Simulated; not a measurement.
## HfN: the effect of functional

Crystal: HfN.

```
Hf N
1.0
     0.00000    2.47108    2.47108
     2.47108    0.00000    2.47108
     2.47108    2.47108    0.00000
Hf N
1 1
Cartesian
  0.0000 0.0000 0.0000
  1.2355 1.2355 1.2355
```

The cell comes from a database or a generator and needn't be the stable form of this composition.

The cell isn't the ideal one: volume scaled by 1.02.

Alike in all runs:

| Property | Result |
| --- | --- |
| Program | unnamed code |
| Task | single point |
| Potentials or basis | all-electron LAPW, scalar-relativistic |
| Basis error allowed | 0.001 eV/atom |
| k mesh | 9 × 9 × 9 |
| Occupations | fermi-dirac, width 0.05 eV |
| Spin | no spin polarisation |

```csv
functional,cutoff,pressure (GPa)
LDA,386 eV (chosen from the basis error),-12.9
PBEsol,386 eV (chosen from the basis error),?
r2SCAN,387 eV (chosen from the basis error),-5.9
```

Q: What does the run with functional PBEsol give?

A: Pressure -8.5 GPa.

Runs at the PBE level aren't shown here.

Wall times with 2 atoms in the input: LDA single point, 24 s; PBEsol single point, 25 s; r2SCAN single point, 38 s. They ran on one thread of Arm Neoverse V1. Each time covers all that its run computed. The hosts were shared with other jobs. The program was a development build.
